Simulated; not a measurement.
SnIr, space group P6_3/mmc: an equation of state with a fit, run with an electronic-structure code through its Python package.

`run_eos.py`:
```python
"""Equation of state of SnIr."""

import warnings

import dft as az
import numpy as np
from pymatgen.analysis.eos import EOS

FILLING = "Gaussian"
XC = "pbesol"
ECUT = 500
KMESH = (7, 7, 4)

vectors0 = np.array([
    [3.98, 0.0, 0.0],
    [-1.99, 3.44678111, 0.0],
    [0.0, 0.0, 5.556],
])
sites = [
    ("Sn", [1 / 3, 2 / 3, 0.25]),
    ("Sn", [2 / 3, 1 / 3, 0.75]),
    ("Ir", [0.0, 0.0, 0.0]),
    ("Ir", [0.0, 0.0, 0.5]),
]


def build(cell):
    crystal = az.Crystal(lattice=az.Lattice.of(cell))
    for symbol, position in sites:
        crystal = crystal.atom(symbol, position)
    return crystal

warnings.simplefilter("ignore", az.DeckWarning)

# uniform scaling of the cell
volumes, energies = [], []
for scale in np.linspace(0.92, 1.08, 7):
    cell = vectors0 * scale ** (1 / 3)
    setup = (
        build(cell).calculation()
        .pseudopotentials("paw")
        .occupations(FILLING)
        .functional(XC)
        .basis(ECUT)
        .kpoints(*KMESH)
    )
    r = setup.run(threads=1).report
    volumes.append(abs(np.linalg.det(cell)) / len(sites))
    energies.append(r["free_energy_ev"] / len(sites))
    print(f"V = {volumes[-1]:8.4f} A^3/atom  F = {energies[-1]:.5f} eV/atom")

for form in ["murnaghan", "vinet", "pourier_tarantola"]:
    fit = EOS(eos_name=form).fit(volumes, energies)
    print(f"{form:18s} V0 {fit.v0:8.4f} A^3/atom  B0 {fit.b0_GPa:7.1f} GPa  B1 {fit.b1:5.2f}")
```

Its results, one of them left out:

| V (Å³/atom) | F less the lowest row shown (meV/atom) |
| --- | --- |
| 17.530 | 94.83 |
| 18.038 | 43.05 |
| 18.546 | 12.47 |
| 19.055 | 0.00 |
| 19.563 | 3.00 |
| 20.071 | ? |
| 20.579 | 46.64 |

What is the missing energy at 20.071 Å³ an atom?

A third-order Birch-Murnaghan fit, E = E0 + (9 V0 B0 / 16) [(t - 1)³ B' + (t - 1)² (6 - 4t)] with t = (V0/V)^(2/3), through the 6 rows shown gives V0 = 19.201 Å³, B0 = 175.6 GPa, B' = 4.96 and E0 = -0.61 meV. At V = 20.071 Å³, t = 0.97088, and the fit interpolates to 19.18 meV. The run gave 19.20 meV, a miss of 0.02 meV.

Caveats:
- Shape and fractional positions are held along the curve, so the bulk modulus is an upper value where they are free to relax.
- The mesh is modest for a metal, so energies can be off by several to tens of meV an atom and pressures by half a GPa or more; differences at equal mesh fare better.
- Spin-orbit coupling, which matters for elements this heavy, is left out.
- The starting cell is as deposited in a crystallographic database; the results hold for this polymorph, which needn't be the stable one.
- It ran for 28 s on 1 thread of Arm Neoverse V1, with other jobs on the host, peak memory 0.53 GiB.
